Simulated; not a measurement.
# MoS₂: Quadrupolar parameters

The cell is a Materials Project structure (computed, not necessarily an observed phase), atoms as given.

```
Mo S
1.0
     3.18543    0.00000    0.00000
    -1.59272    2.75867    0.00000
     0.00000    0.00000   13.17839
Mo S
2 4
Direct
  0.00000 0.00000 0.25000
  0.00000 0.00000 0.75000
  0.33333 0.66667 0.36774
  0.66667 0.33333 0.63226
  0.66667 0.33333 0.86774
  0.33333 0.66667 0.13226
```

Atoms are numbered from 1 in the order listed; like atoms form one site, named after its first atom.

All values are calculated (DFT, PBE, plane waves and PAW, scalar-relativistic, collinear spin, 420 eV cutoff, Γ-centred 11×11×3 k-points, Fermi–Dirac smearing 0.02 eV), not measured. Start moments as typed (μB): 2 on each Mo, none on the rest.

V_zz is the principal component of the electric field gradient with the largest magnitude, η = (V_xx − V_yy)/V_zz and C_Q = eQV_zz/h.

⁹⁷Mo: I = 5/2, Q = 255.0 mb; ³³S: I = 3/2, Q = -69.40 mb. Q values from Pyykkö, Mol. Phys. 116, 1328 (2018).

```tsv
site	atoms (order as listed)	first shell	V_zz (10²¹ V/m²)	η	C_Q (MHz)
Mo	1, 2	6 S at 2.41 Å	-7.87	0.00	-48.5
S	3, 4, 5, 6	3 Mo at 2.41 Å	-5.74	0.00	9.63
```

An axis of threefold or higher order runs through Mo and S, so V_zz lies along it and η is zero.

Without spin–orbit coupling (the program notes it for Mo) the gradients can shift by some per cent, and by up to a factor of two, as the program warns. The start moments die out, and the run ends without spin.

The run behind this (6 atoms in its input) needed 9.2 s on 4 threads of Intel Xeon Platinum 8259CL (Skylake/Cascade Lake), with a peak memory of 0.68 GiB. Launch command: `dft run input.yaml --threads 4 --pin off --max-ram 10240MiB --backend cpu --events-out ev --progress --plain --runs-dir out`. The host was shared, so the time is rough. The program was a development build.
